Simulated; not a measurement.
A 6-atom cell of Au2S started from a crystallographic database at its r2SCAN geometry, run in a plane-wave code at 3 levels of theory. (Simulation; spin polarisation is off.)

The LDA input:
```yaml
crystal:
  lattice:
    - [5.2798264612, 0.0, 0.0]
    - [0.0, 5.2798264612, 0.0]
    - [0.0, 0.0, 5.2798264612]
  atoms:
    - { symbol: S, position: [0.0, 0.0, 0.0] }
    - { symbol: S, position: [0.5, 0.5, 0.5] }
    - { symbol: Au, position: [0.25, 0.25, 0.25] }
    - { symbol: Au, position: [0.25, 0.75, 0.75] }
    - { symbol: Au, position: [0.75, 0.75, 0.25] }
    - { symbol: Au, position: [0.75, 0.25, 0.75] }
kpoints:
  mp_grid: { grid: [6, 6, 6] }
  band_path:
    path: [[0.0, 0.0, 0.0], [0.0, 0.5, 0.0], [0.5, 0.5, 0.0], [0.5, 0.5, 0.5]]
    npoints: 1
hamiltonian:
  xc: lda
scf:
  occupations: { method: fixed }
  n_extra_bands: 5
output:
  forces: true
  stress: true
  eigenvalues: true
  write_density: true
  write_potential: true
  elf: true
  volumetric_format: npy
```

Main results, then, where recorded, the levels near the gap in eV from the Fermi energy (columns number the bands from 0), one row a point of the path (Γ, X, M, R):
```
Crystal: 6 atoms, lattice volume = 147.183 Å³
Symmetry: 48 space group operations
Space group: Pn-3m (ITA 224)
```
```
Basis set: ecut = 420 eV, 2897 PW (Γ)
k-points: 20 of 216
SCF converged after 7 iterations
Free energy (F): -53198.422603 eV
Fermi energy:    8.510737 eV
--- Stress (GPa, compression-positive) ---
       -4.291579       0.000000       0.000000
        0.000000      -4.291579       0.000000
        0.000000       0.000000      -4.291579
  P = ⅓ Tr σ = -4.2916 GPa (-42.916 kbar)
```
```tsv
band_40	band_41	band_42	band_43	band_44	band_45	band_46
-1.577	0.000	0.000	0.000	2.007	2.007	2.038
-0.646	-0.646	-0.386	-0.386	4.114	4.114	4.303
-0.649	-0.649	-0.569	-0.569	2.460	2.460	3.986
-0.949	-0.670	-0.670	-0.670	3.494	3.494	3.494
```

The LDA gap is direct at Γ: 2.01 eV.

Question: Another run on the same cell gave
```
Basis set: ecut = 420 eV, 2897 PW (Γ)
k-points: 10 of 64
hybrid outer 1: dexx = +9.828e-3 eV, tail = 1.58e-5 eV
hybrid outer 2: dexx = +2.002e-7 eV, tail = 3.02e-9 eV, Δε = 7.39e-4 eV
hybrid SCF converged: 2 outer / 10 inner (+3 warm-up)
Free energy (F): -54402.945348 eV
Fermi energy:    8.354451 eV
--- Stress (GPa, compression-positive) ---
        1.513729       0.000000       0.000000
        0.000000       1.513729       0.000000
        0.000000       0.000000       1.513729
  P = ⅓ Tr σ = 1.5137 GPa (15.137 kbar)
```
```tsv
band_40	band_41	band_42	band_43	band_44	band_45	band_46
-1.977	0.000	0.000	0.000	2.880	2.880	3.102
-0.756	-0.756	-0.423	-0.423	5.222	5.222	5.267
-0.760	-0.760	-0.621	-0.621	3.421	3.421	5.053
-1.081	-0.772	-0.772	-0.772	4.453	4.453	4.453
```
Which level of theory and mesh gave it?

Answer: It is DDH-PBE0, judged by the exchange loop and the size of the gap (a near hybrid could fit too), on 4×4×4; the blocks that differ from the first input, but for the band path:
```yaml
crystal:
  host: atoms
kpoints:
  mp_grid: { grid: [4, 4, 4] }
hamiltonian:
  xc:
    exchange: pbe
    correlation: pbe
    exx: { coeff: inverse_dielectric }
```
The DDH-PBE0 gap is direct at Γ: 2.88 eV. The mean pressure is +1.5 GPa (compression positive), so DDH-PBE0 would enlarge the cell's volume. (The program warns that its thresholds are loose for a hybrid's stress.)

PBE0. Against the first input these blocks differ (the band path and keys that only write files left aside):
```yaml
kpoints:
  mp_grid: { grid: [4, 4, 4] }
hamiltonian:
  xc: pbe0
```

```
Basis set: ecut = 420 eV, 2897 PW (Γ)
k-points: 10 of 64
Exchange kernel: α = 0.2500, full range, Wigner–Seitz truncation, v(0) = 15286.2921 eV·Å³, q-mesh 4×4×4
hybrid outer 1: dexx = +5.576e-2 eV, tail = 1.74e-4 eV
hybrid outer 2: dexx = +7.081e-6 eV, tail = 9.40e-8 eV, Δε = 1.29e-3 eV
hybrid outer 3: dexx = +4.888e-9 eV, tail = 2.48e-9 eV, Δε = 2.09e-4 eV, ΔF = 2.89e-18 eV/Å
hybrid SCF converged: 3 outer / 14 inner (+3 warm-up)
Free energy (F): -54403.895809 eV
Fermi energy:    7.893649 eV
--- Stress (GPa, compression-positive) ---
        1.158862       0.000000       0.000000
        0.000000       1.158862       0.000000
        0.000000       0.000000       1.158862
  P = ⅓ Tr σ = 1.1589 GPa (11.589 kbar)
```
```tsv
band_40	band_41	band_42	band_43	band_44	band_45	band_46
-2.264	0.000	0.000	0.000	3.532	3.532	3.931
-0.821	-0.821	-0.449	-0.449	5.997	5.997	6.101
-0.825	-0.825	-0.655	-0.655	4.167	4.167	5.873
-1.191	-0.841	-0.841	-0.841	5.170	5.170	5.170
```

The PBE0 gap is direct at Γ: 3.53 eV. At this geometry PBE0 finds +1.2 GPa, compression counted positive: its own equilibrium volume is larger. The stress of a hybrid is loosely converged here.

The hybrids run on coarser meshes, which limits their stresses and small splittings of levels.

Totals of different functionals can't be compared.

Spin-orbit coupling is left out, which matters wherever the heavy atoms make up the band edges.

The meshes of the hybrids are coarse, so their gaps aren't converged to the digits shown.

Cost: 7 timed runs behind this (inputs of 6 atoms) took 4.6 to 49 s of wall time each (median 18 s), on 2 threads of AMD EPYC 7R13 (Zen 3), plus one NVIDIA H100 GPU for 2 of the runs. Of these: LDA single point, 4.6 s on 2 threads; PBE band structure, 7.7 s on 2 threads; r2SCAN relaxation, 10 s on 2 threads; PBE relaxation, 18 s on 2 threads; PBE0 single point, 36 s on one NVIDIA H100 GPU, with 2 threads. Launch command of the longest: `dft run input.yaml --threads 2 --pin off --max-ram 29491MiB --backend cpu --events-out ev --progress --plain --runs-dir out`. Each time covers all that its run computed. The machines were shared with other jobs. The program was a development build.
